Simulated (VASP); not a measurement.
Write the native input for VASP 6.6.1 that does the following.

```yaml
Task: single point
Functional: LDA
Potentials_or_basis: VASP PAW LDA potentials, release 64 (Mg, Se)
Cutoff: 520 eV
k_mesh: 8 × 8 × 8
Occupations: gaussian, width 0.01 eV
Spin: no spin polarisation
Dipole_correction: no
Further_INCAR_settings: ALGO = Normal; EDIFF = 1e-07; NBANDS = 11
```

The structure of MgSe lies in POSCAR:

```
MgSe
1.0
    0.0000000000      2.7763774145      2.7763774145
    2.7763774145      0.0000000000      2.7763774145
    2.7763774145      2.7763774145      0.0000000000
Mg Se
1 1
Direct
    0.0000000000      0.0000000000      0.0000000000
    0.2500000000      0.2500000000      0.2500000000
```

The cell comes from a database or a generator and needn't be the stable form of this composition.

One way to write it, as run:

INCAR

```
PREC = Accurate
ENCUT = 520
EDIFF = 1E-7
ISMEAR = 0
SIGMA = 0.01
LREAL = False
LASPH = True
NELM = 100
ALGO = Normal
ISIF = 2
LWAVE = False
LCHARG = False
NBANDS = 11
```

KPOINTS

```
Automatic mesh
0
Gamma
  8 8 8
```

Potentials or basis: VASP PAW LDA potentials, release 64 (Mg, Se).

Launch:

```bash
$ cat potpaw_LDA.64/Mg/POTCAR potpaw_LDA.64/Se/POTCAR > POTCAR
$ mpirun -np 1 vasp_std > vasp.out
```

It gave:

```yaml
Pressure: 11.9 GPa
Band_gap_on_the_k_mesh: 3.00 eV, indirect (least direct gap 3.37 eV)
```

Run time: 9.1 s on 1 thread of Intel(R) Xeon(R) Platinum 8559C (Emerald Rapids), on a shared host, peak memory 0.15 GiB.
